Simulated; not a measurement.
SF6 with an F vacancy: gradients before and after relaxing the atoms

Start: a supercell of SF6 (space group C2/m) built from a structure deposited in the COD, with all atoms left at the host's positions.

Space group Cm (No. 8); a = 15.9756, b = 8.1392, c = 9.4988 Å, β = 120.70°.

```
site  Wyckoff  site symmetry       x       y       z
  S1       2a              m  0.6684  0.0000  0.3762
  S2       2a              m  0.6684  0.0000  0.8762
  S3       2a              m  0.3316  0.0000  0.1238
  S4       2a              m  0.3316  0.0000  0.6238
  S5       2a              m  0.0000  0.0000  0.0000
  S6       2a              m  0.0000  0.0000  0.5000
  F7       4b              1  0.7264  0.1356  0.3456
  F8       4b              1  0.2264  0.6356  0.8456
  F9       4b              1  0.7736  0.6356  0.1544
 F10       4b              1  0.2736  0.1356  0.6544
 F15       2a              m  0.7470  0.0000  0.5624
 F16       2a              m  0.7470  0.0000  0.0624
 F17       2a              m  0.2530  0.0000  0.9377
 F18       2a              m  0.2530  0.0000  0.4377
 F19       2a              m  0.0686  0.0000  0.9279
 F20       2a              m  0.0686  0.0000  0.4279
 F21       2a              m  0.9314  0.0000  0.5722
 F22       2a              m  0.9314  0.0000  0.0722
 F23       2a              m  0.5897  0.0000  0.6900
 F24       2a              m  0.4103  0.0000  0.3101
 F25       2a              m  0.4103  0.0000  0.8101
 F26       4b              1  0.5641  0.3645  0.1252
 F27       4b              1  0.0641  0.8645  0.6252
 F28       4b              1  0.9359  0.8645  0.3749
 F29       4b              1  0.4359  0.3645  0.8749
 F34       4b              1  0.6103  0.1356  0.4067
 F35       4b              1  0.6103  0.1356  0.9067
 F36       4b              1  0.3897  0.1356  0.0933
 F37       4b              1  0.3897  0.1356  0.5933
```

One atom of each set is listed; the run and its k-mesh use a cell of 41 atoms with edges of 8.96, 8.96, 13.80 Å.

The numbers come from a DFT calculation (PBE, plane waves and PAW, scalar-relativistic, 420 eV cutoff, Γ-centred 3×3×3 k-points, Fermi–Dirac smearing 0.01 eV, cell charge +1).

The largest force at the start is 8.2 eV/Å. Relaxing the ions at fixed cell moves them by 0.230 Å at most (atom 1, S) and 0.079 Å rms.

| site | moved (Å) | first shell before | first shell after | V_zz before (10²¹ V/m²) | η before |
| --- | --- | --- | --- | --- | --- |
| S1 | 0.230 | 5 F at 1.56 Å | 5 F at 1.50–1.55 Å | -0.13 | 0.01 |
| F7 | 0.119 | 1 S at 1.56 Å | 1 S at 1.55 Å | 30.4 | 0.28 |
| F15 | 0.168 | 1 S at 1.56 Å | 1 S at 1.50 Å | 29.7 | 0.00 |
| F17 | 0.100 | 1 S at 1.56 Å | 1 S at 1.58 Å | 27.5 | 0.00 |
| F19 | 0.047 | 1 S at 1.56 Å | 1 S at 1.59 Å | 27.5 | 0.01 |
| F24 | 0.081 | 1 S at 1.56 Å | 1 S at 1.60 Å | 27.0 | 0.02 |
| F25 | 0.034 | 1 S at 1.56 Å | 1 S at 1.58 Å | 27.5 | 0.01 |
| F26 | 0.049 | 1 S at 1.56 Å | 1 S at 1.60 Å | 27.0 | 0.01 |
| F34 | 0.093 | 1 S at 1.56 Å | 1 S at 1.55 Å | 30.4 | 0.28 |
| F36 | 0.116 | 1 S at 1.56 Å | 1 S at 1.60 Å | 27.1 | 0.02 |

(1) What are V_zz and η after the relaxation?

Answers

(1) 

```json
{"site": "S1", "V_zz after": "2.39", "η after": "0.00", "change of V_zz": "+2.52"}
{"site": "F7", "V_zz after": "28.7", "η after": "0.38", "change of V_zz": "-1.68"}
{"site": "F15", "V_zz after": "28.2", "η after": "0.00", "change of V_zz": "-1.52"}
{"site": "F17", "V_zz after": "28.7", "η after": "0.00", "change of V_zz": "+1.22"}
{"site": "F19", "V_zz after": "28.7", "η after": "0.00", "change of V_zz": "+1.21"}
{"site": "F24", "V_zz after": "28.3", "η after": "0.02", "change of V_zz": "+1.31"}
{"site": "F25", "V_zz after": "28.8", "η after": "0.00", "change of V_zz": "+1.29"}
{"site": "F26", "V_zz after": "28.4", "η after": "0.01", "change of V_zz": "+1.36"}
{"site": "F34", "V_zz after": "28.7", "η after": "0.38", "change of V_zz": "-1.67"}
{"site": "F36", "V_zz after": "28.4", "η after": "0.02", "change of V_zz": "+1.28"}
```

The largest change of V_zz along a kept axis is on S1, from -0.13 to 2.39. The whole tensor moves most on F7, by 16.20 along its most changed direction. In per cent, |V_zz| changes by -6 to +5 on F (all sites that start above 2). V_zz changes sign on S1 (same axis). On S4 (not in the table) the largest principal value lies along another axis in the second run, so the two V_zz can't be compared directly. The table leaves out 19 of the 29 sites, with |V_zz| up to 28.66; their tensors move by 1.37 at most along any direction. The statements above cover all sites. The electronic state changes along with the positions (a gap opens), so the changes aren't those of geometry alone. The host's own positions weren't relaxed first, so part of the change far from the defect can be the host's relaxation.

The defect repeats with the cell of 41 atoms, so it feels its images: sites between two images don't show the values beside a lone defect, and zeros or small values of η there can come from the images' arrangement. F and S carry a gradient in the pure host already, so the values there aren't the defect's effect alone. A uniform background compensates the cell's charge.
Before: The run isn't spin-polarised, and a state with spin may lie lower. The defect cell has no gap above 0.1 eV on its mesh, so the values can hang on the smearing and the k-mesh. The cell keeps the host's lattice, where the PBE pressure is 7 GPa (in a charged cell this depends on the convention for the mean potential). The neighbours have not yet relaxed around the defect (largest force 8.2 eV/Å), so the values at and beside it are those of a strained start, not of the defect in a real crystal.

Time and hardware: of two timed runs behind this (inputs of 41 atoms), the shorter took 2.6 min of wall time and the longer 5.9 min, on one thread of Intel Xeon 6975P-C (Granite Rapids). Launch command: `dft run input.yaml --threads 1 --pin off --max-ram 3072MiB --backend cpu --events-out ev --progress --plain --runs-dir out`. The machines were shared with other jobs. The program was a development build.
